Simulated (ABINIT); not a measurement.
# Ag (Fm-3m) in ABINIT: a series of runs, part 2 of 2

ABINIT 10.8.3 (patched build). Earlier steps stand in the parts before.

## (4) Band structure, LDA

Contents of run.abi:

```
# Datasets: ground state, then fixed potential
ndtset 2

# Pseudopotentials
pp_dirpath "./"
pseudos "Ag.hgh"

# Structure
acell 2.8888847545 2.8888847545 2.8888847545 Angstrom
rprim
     0.0000000000     0.7071067812     0.7071067812
     0.7071067812     0.0000000000     0.7071067812
     0.7071067812     0.7071067812     0.0000000000
ntypat 1
znucl 47
natom 1
typat 1
xred
     0.0000000000     0.0000000000     0.0000000000

# Plane-wave basis
ecut 16.0

# Exchange and correlation
ixc 7

# Bands and occupations
occopt 3
tsmear 0.05 eV

# SCF cycle
nstep 100

# Output
iomode 3
prtwf 0
prteig 0
prtebands 0
prtden1 1

# Dataset 1
kptopt1 1
ngkpt1 11 11 11
nshiftk1 1
shiftk1 0.0 0.0 0.0
nband1 5
tolvrs1 1.0e-10

# Dataset 2: bands along G-X-W-K-G-L-U-W-L-K
iscf2 -2
getden2 1
nband2 9
nbdbuf2 2
tolwfr2 1.0e-12
kptopt2 -9
ndivsm2 6
prteig2 1
kptbounds2
     0.0000000000     0.0000000000     0.0000000000
     0.5000000000     0.0000000000     0.5000000000
     0.5000000000     0.2500000000     0.7500000000
     0.3750000000     0.3750000000     0.7500000000
     0.0000000000     0.0000000000     0.0000000000
     0.5000000000     0.5000000000     0.5000000000
     0.6250000000     0.2500000000     0.6250000000
     0.5000000000     0.2500000000     0.7500000000
     0.5000000000     0.5000000000     0.5000000000
     0.3750000000     0.3750000000     0.7500000000
```

Potentials or basis: HGH LDA.

Run with:

```
> abinit run.abi > log 2>&1
```

run.abo:

```text
.Version 10.8.3 of ABINIT
 DATASET    1 : space group Fm -3 m (#225); Bravais cF (face-center cubic)
================================================================================
 Values of the parameters that define the memory need for DATASET  1.
     intxc =       0    ionmov =       0      iscf =       7    lmnmax =       6
     lnmax =       6     mgfft =      20  mpssoang =       3    mqgrid =    3001
     natom =       1  nloc_mem =       1    nspden =       1   nspinor =       1
    nsppol =       1      nsym =      48    n1xccc =       0    ntypat =       1
    occopt =       3   xclevel =       1
       mpw =         360          nfft =        8000          nkpt =          56
================================================================================
================================================================================

 DATASET    2 : space group Fm -3 m (#225); Bravais cF (face-center cubic)
================================================================================
 Values of the parameters that define the memory need for DATASET  2.
     intxc =       0    ionmov =       0      iscf =      -2    lmnmax =       6
     lnmax =       6     mgfft =      20  mpssoang =       3    mqgrid =    3001
     natom =       1  nloc_mem =       1    nspden =       1   nspinor =       1
    nsppol =       1      nsym =      48    n1xccc =       0    ntypat =       1
    occopt =       3   xclevel =       1
       mpw =         366          nfft =        8000          nkpt =         103
================================================================================
================================================================================

--------------------------------------------------------------------------------
------------- Echo of variables that govern the present computation ------------
--------------------------------------------------------------------------------
 -outvars: echo values of preprocessed input variables --------
            acell      5.4592009953E+00  5.4592009953E+00  5.4592009953E+00 Bohr
              amu      1.07868200E+02
             ecut      1.60000000E+01 Hartree
           getden1          0
           getden2          1
             iscf1          7
             iscf2         -2
                       outvar_i_n : Printing only first  50 k-points.
[... 767 lines left out ...]
 Atom  Sphere_radius  Integrated_density
    1        2.00000          0.19507404
================================================================================

 ----iterations are completed or convergence reached----

 Mean square residual over all n,k,spin=   28.291E-14; max=  99.790E-14
 reduced coordinates (array xred) for    1 atoms
       0.000000000000      0.000000000000      0.000000000000

 cartesian coordinates (angstrom) at end:
    1      0.00000000000000     0.00000000000000     0.00000000000000
 length scales=  5.459200995315  5.459200995315  5.459200995315 bohr
              =  2.888884754500  2.888884754500  2.888884754500 angstroms
 Eigenvalues (hartree) for nkpt= 103  k points:
 kpt#   1, nband=  9, wtk=  1.00000, kpt=  0.0000  0.0000  0.0000 (reduced coord)
  -0.27956    0.61541    0.75203    0.75203    0.75203    0.79499    0.79499    0.79499
   0.87861
 kpt#   2, nband=  9, wtk=  1.00000, kpt=  0.0294  0.0000  0.0294 (reduced coord)
  -0.27886    0.61443    0.73714    0.73714    0.75344    0.77997    0.81130    0.81130
   0.89589
 kpt#   3, nband=  9, wtk=  1.00000, kpt=  0.0588  0.0000  0.0588 (reduced coord)
  -0.27665    0.61157    0.71227    0.71227    0.75082    0.75751    0.84033    0.84033
   0.93184
 kpt#   4, nband=  9, wtk=  1.00000, kpt=  0.0882  0.0000  0.0882 (reduced coord)
  -0.27271    0.60712    0.68702    0.68702    0.71954    0.76394    0.87231    0.87231
   0.90801
 kpt#   5, nband=  9, wtk=  1.00000, kpt=  0.1176  0.0000  0.1176 (reduced coord)
  -0.26666    0.60143    0.66281    0.66281    0.68907    0.77219    0.84646    0.90551
   0.90551
 kpt#   6, nband=  9, wtk=  1.00000, kpt=  0.1471  0.0000  0.1471 (reduced coord)
  -0.25804    0.59483    0.63998    0.63998    0.66026    0.77711    0.79271    0.93915
[... 278 lines left out ...]
   0.06460    0.12260    0.41927    0.58203    0.58237    0.78068    0.91666    0.94815
   1.07616
 kpt# 100, nband=  9, wtk=  1.00000, kpt=  0.4125  0.4125  0.6750 (reduced coord)
   0.09003    0.13925    0.37005    0.56813    0.57226    0.79000    0.91997    0.95705
   1.06938
 kpt# 101, nband=  9, wtk=  1.00000, kpt=  0.4000  0.4000  0.7000 (reduced coord)
   0.11788    0.15718    0.32228    0.55585    0.56365    0.79117    0.90070    0.99756
   1.06823
 kpt# 102, nband=  9, wtk=  1.00000, kpt=  0.3875  0.3875  0.7250 (reduced coord)
   0.14658    0.17303    0.28080    0.54557    0.55629    0.78129    0.89212    1.03487
   1.07464
 kpt# 103, nband=  9, wtk=  1.00000, kpt=  0.3750  0.3750  0.7500 (reduced coord)
   0.15907    0.18865    0.26065    0.53735    0.55028    0.76302    0.89040    1.06251
   1.08984

== END DATASET(S) ==============================================================
================================================================================

 -outvars: echo values of variables after computation  --------
            acell      5.4592009953E+00  5.4592009953E+00  5.4592009953E+00 Bohr
           etotal1    -4.5432885199E-01
            fcart1    -0.0000000000E+00 -0.0000000000E+00 -0.0000000000E+00
            rprim      0.0000000000E+00  7.0710678120E-01  7.0710678120E-01
                       7.0710678120E-01  0.0000000000E+00  7.0710678120E-01
                       7.0710678120E-01  7.0710678120E-01  0.0000000000E+00
           strten1     1.3428887033E-03  1.3428887033E-03  1.3428887033E-03
                       0.0000000000E+00  0.0000000000E+00  0.0000000000E+00
 Calculation completed.
```

Results:

- Free energy: -12.3629 eV
- Pressure: -39.5 GPa
- Band gap on the k mesh: none (metal or under the smearing width)
- Valence electrons inside the program's atomic spheres: Ag 0.20 (radii [1.0584] Å)

Levels at the corners of the path, in eV from the Fermi level:
| point | band 1 | band 2 | band 3 | band 4 |
| --- | --- | --- | --- | --- |
| Γ | -6.63 | 17.72 | 21.44 | 21.44 |
| X | 3.56 | 6.50 | 14.29 | 14.60 |
| W | 6.89 | 6.89 | 8.01 | 10.01 |
| K | 5.30 | 6.11 | 8.07 | 15.59 |
| Γ | -6.63 | 17.72 | 21.44 | 21.44 |
| L | 0.65 | 3.06 | 17.52 | 19.75 |
| U | 5.30 | 6.11 | 8.07 | 15.59 |
| W | 6.89 | 6.89 | 8.01 | 10.01 |
| L | 0.65 | 3.06 | 17.52 | 19.75 |
| K | 5.30 | 6.11 | 8.07 | 15.59 |

Caveat: the pressure on the cell as given is tens of GPa; HGH potentials are hard and often keep d shells in the core, so these values are rough.

## (5) Equation of state, PBE

Contents of run.abi:

```
ndtset 7
getwfk -1
scalecart1 3*0.9795861087
scalecart2 3*0.9864848297
scalecart3 3*0.9932883884
scalecart4 3*1.0000000000
scalecart5 3*1.0066227096
scalecart6 3*1.0131594038
scalecart7 3*1.0196128224

pp_dirpath "./"
pseudos "Ag.GGA_PBE-JTH.xml"

acell 2.8888847545 2.8888847545 2.8888847545 Angstrom
rprim
     0.0000000000     0.7071067812     0.7071067812
     0.7071067812     0.0000000000     0.7071067812
     0.7071067812     0.7071067812     0.0000000000
ntypat 1
znucl 47
natom 1
typat 1
xred
     0.0000000000     0.0000000000     0.0000000000

ecut 12.0
pawecutdg 24.0

kptopt 1
ngkpt 11 11 11
nshiftk 1
shiftk 0.0 0.0 0.0

ixc 11

nband 10
occopt 3
tsmear 0.05 eV

nstep 100
tolvrs 1.0e-9

iomode 3
prtwf 1
prtden 0
prteig 0
prtebands 0
enunit 1
```

Potentials or basis: JTH PAW PBE v2.0.

Run with:

```
> abinit run.abi > log 2>&1
```

The run converged. Its results:

```yaml
Equilibrium_volume: 17.83 Å³/atom
Bulk_modulus: 92 GPa
Pressure_derivative_of_the_bulk_modulus: "5.5 (rough: it moves with the points fitted)"
```

Energy against volume, from the lowest point:
```
volume (Å³/atom)  energy (meV/atom)
          16.025              66.00
          16.366              41.40
          16.707              23.27
          17.048              10.77
          17.389               3.28
          17.730               0.00
          18.071               0.90
```

Caveat: the cutoff is too short for stress, so the log's stress isn't used; pressures at fixed basis lie under the slope of the energies. PBE usually gives volumes a little too large and moduli too small.

## (6) Band structure, rPW86PBE

Contents of run.abi:

```
# Datasets: ground state, then fixed potential
ndtset 2

# Pseudopotentials
pp_dirpath "./"
pseudos "Ag.upf"

# Structure
acell 5.4592009917 5.4592009917 5.4592009917
rprim
     0.0000000000     0.7071067812     0.7071067812
     0.7071067812     0.0000000000     0.7071067812
     0.7071067812     0.7071067812     0.0000000000
ntypat 1
znucl 47
natom 1
typat 1
xred
     0.0000000000     0.0000000000     0.0000000000

# Plane-wave basis
ecut 41.0

# Exchange and correlation
ixc -144130

# Bands and occupations
occopt 3
tsmear 0.05 eV

# SCF cycle
nstep 100

# Output
iomode 3
prtwf 0
prteig 0
prtebands 0
enunit 1
prtden1 1

# Dataset 1
kptopt1 1
ngkpt1 11 11 11
nshiftk1 1
shiftk1 0.0 0.0 0.0
nband1 14
tolvrs1 1.0e-10

# Dataset 2: bands along G-X-W-K-G-L-U-W-L-K
iscf2 -2
getden2 1
nband2 18
nbdbuf2 2
tolwfr2 1.0e-12
kptopt2 -9
ndivsm2 8
prteig2 1
prtvol2 -3
kptbounds2
     0.0000000000     0.0000000000     0.0000000000
     0.5000000000     0.0000000000     0.5000000000
     0.5000000000     0.2500000000     0.7500000000
     0.3750000000     0.3750000000     0.7500000000
     0.0000000000     0.0000000000     0.0000000000
     0.5000000000     0.5000000000     0.5000000000
     0.6250000000     0.2500000000     0.6250000000
     0.5000000000     0.2500000000     0.7500000000
     0.5000000000     0.5000000000     0.5000000000
     0.3750000000     0.3750000000     0.7500000000
```

Potentials or basis: PseudoDojo NC SR PBE v0.4.1 standard.

Run with:

```
> abinit run.abi > log 2>&1
```

run.abo:

```text
.Version 10.8.3 of ABINIT
 DATASET    1 : space group Fm -3 m (#225); Bravais cF (face-center cubic)
================================================================================
 Values of the parameters that define the memory need for DATASET  1.
     intxc =       0    ionmov =       0      iscf =       7    lmnmax =       6
     lnmax =       6     mgfft =      32  mpssoang =       3    mqgrid =    3001
     natom =       1  nloc_mem =       1    nspden =       1   nspinor =       1
    nsppol =       1      nsym =      48    n1xccc =    2501    ntypat =       1
    occopt =       3   xclevel =       2
       mpw =        1458          nfft =       32768          nkpt =          56
================================================================================
================================================================================

 DATASET    2 : space group Fm -3 m (#225); Bravais cF (face-center cubic)
================================================================================
 Values of the parameters that define the memory need for DATASET  2.
     intxc =       0    ionmov =       0      iscf =      -2    lmnmax =       6
     lnmax =       6     mgfft =      32  mpssoang =       3    mqgrid =    3001
     natom =       1  nloc_mem =       1    nspden =       1   nspinor =       1
    nsppol =       1      nsym =      48    n1xccc =    2501    ntypat =       1
    occopt =       3   xclevel =       2
       mpw =        1460          nfft =       32768          nkpt =         139
================================================================================
[... 1251 lines left out ...]
   7.24139    7.28614   27.41261   30.50404   30.62031   30.62031   36.20899   36.38463
  36.38463   36.63619
 kpt#   4, nband= 18, wtk=  1.00000, kpt=  0.0652  0.0000  0.0652 (reduced coord)
 -80.99791  -44.38037  -44.37639  -44.37639    3.51500    6.17696    6.31102    6.31102
   7.20377    7.30272   27.44045   30.17198   30.35636   30.35636   36.30893   36.30893
  36.65434   36.80368
 kpt#   5, nband= 18, wtk=  1.00000, kpt=  0.0870  0.0000  0.0870 (reduced coord)
[... 525 lines left out ...]
   7.95215   14.83705   15.43282   19.81267   24.92656   27.88692   37.19514   37.88757
  38.37288   44.30435
 kpt# 137, nband= 18, wtk=  1.00000, kpt=  0.3929  0.3929  0.7143 (reduced coord)
 -80.97692  -44.49963  -44.47109  -44.42026    5.15690    5.67217    6.74532    7.32299
   7.95425   15.29152   15.62486   19.05110   24.54369   27.93512   36.57496   38.19701
  38.81384   44.31267
 kpt# 138, nband= 18, wtk=  1.00000, kpt=  0.3839  0.3839  0.7321 (reduced coord)
 -80.97662  -44.49978  -44.47250  -44.42233    5.10214    5.57518    6.85824    7.42235
   7.96946   15.54120   15.91831   18.47524   24.19821   27.97417   35.88801   38.46050
  39.32897   44.39189
 kpt# 139, nband= 18, wtk=  1.00000, kpt=  0.3750  0.3750  0.7500 (reduced coord)
 -80.97642  -44.50253  -44.47025  -44.42411    5.05066    5.48134    6.97493    7.49548
   8.00059   15.41027   16.34807   18.23241   23.89646   28.00526   35.20084   38.68277
  39.82120   44.56601

== END DATASET(S) ==============================================================
================================================================================

 -outvars: echo values of variables after computation  --------
            acell      5.4592009917E+00  5.4592009917E+00  5.4592009917E+00 Bohr
           etotal1    -1.5514491077E+02
            fcart1    -0.0000000000E+00 -0.0000000000E+00 -0.0000000000E+00
            rprim      0.0000000000E+00  7.0710678120E-01  7.0710678120E-01
                       7.0710678120E-01  0.0000000000E+00  7.0710678120E-01
                       7.0710678120E-01  7.0710678120E-01  0.0000000000E+00
           strten1    -3.7996322492E-04 -3.7996322491E-04 -3.7996322491E-04
                       0.0000000000E+00  0.0000000000E+00  0.0000000000E+00
 Calculation completed.
```

Results:

```yaml
Free_energy: -4221.7081 eV
Pressure: 11.2 GPa
Band_gap_on_the_k_mesh: none (metal or under the smearing width)
Valence_electrons_inside_the_program's_atomic_spheres: Ag 16.36 (radii [1.0584] Å)
```

Levels at the corners of the path, in eV from the Fermi level:
```
point  band 5  band 6  band 7  band 8  band 9  band 10  band 11  band 12  band 13  band 14
    Γ   -8.03   -5.12   -5.12   -5.12   -4.09    -4.09    16.02    19.47    19.47    19.47
    X   -6.74   -6.61   -3.33   -3.08   -3.08     1.37     6.43    10.44    10.44    16.93
    W   -5.99   -5.38   -5.38   -4.08   -3.08     5.71     5.71     6.66     7.99    22.63
    K   -6.31   -5.88   -4.39   -3.87   -3.36     4.05     4.98     6.87    12.53    16.64
    Γ   -8.03   -5.12   -5.12   -5.12   -4.09    -4.09    16.02    19.47    19.47    19.47
    L   -6.70   -5.14   -5.14   -3.29   -3.29    -0.62     3.28    15.24    17.65    17.65
    U   -6.31   -5.88   -4.39   -3.87   -3.36     4.05     4.98     6.87    12.53    16.64
    W   -5.99   -5.38   -5.38   -4.08   -3.08     5.71     5.71     6.66     7.99    22.63
    L   -6.70   -5.14   -5.14   -3.29   -3.29    -0.62     3.28    15.24    17.65    17.65
    K   -6.31   -5.88   -4.39   -3.87   -3.36     4.05     4.98     6.87    12.53    16.64
```

Caveat: the potentials were made for another functional, which shifts forces and pressure.

## (7) Summary

| task | level | potentials or basis | cutoff (eV) | fine-grid cutoff | V0 of scaled cells (Å³/atom) | B0 (GPa) |
| --- | --- | --- | --- | --- | --- | --- |
| equation of state | PBEsol | JTH PAW PBE v2.0 | 463 | 925.187 eV | 16.64 | 119 |
| equation of state | OLYP | JTH PAW PBE v2.0 | 463 | 925.187 eV | - | - |
| equation of state | PBE | JTH PAW PBE v2.0 | 327 | 653.073 eV | 17.83 | 92 |
| band structure | rPW86PBE | PseudoDojo NC SR PBE v0.4.1 standard | 1116 | - | - | - |

Alike in all rows: no spin polarisation; cell as given; k mesh 11 × 11 × 11; smearing fermi-dirac 0.05 eV.

Caveats: pressures at fixed basis lie under the slope of the energies (some runs); the PAW data sets were made with another functional, which shifts forces and pressure a little (some runs); the minimum lies near or beyond the end of the volumes run (some runs); the potentials were made for another functional, which shifts forces and pressure (some runs).

Absolute energies hang on the potentials; compare differences alone.
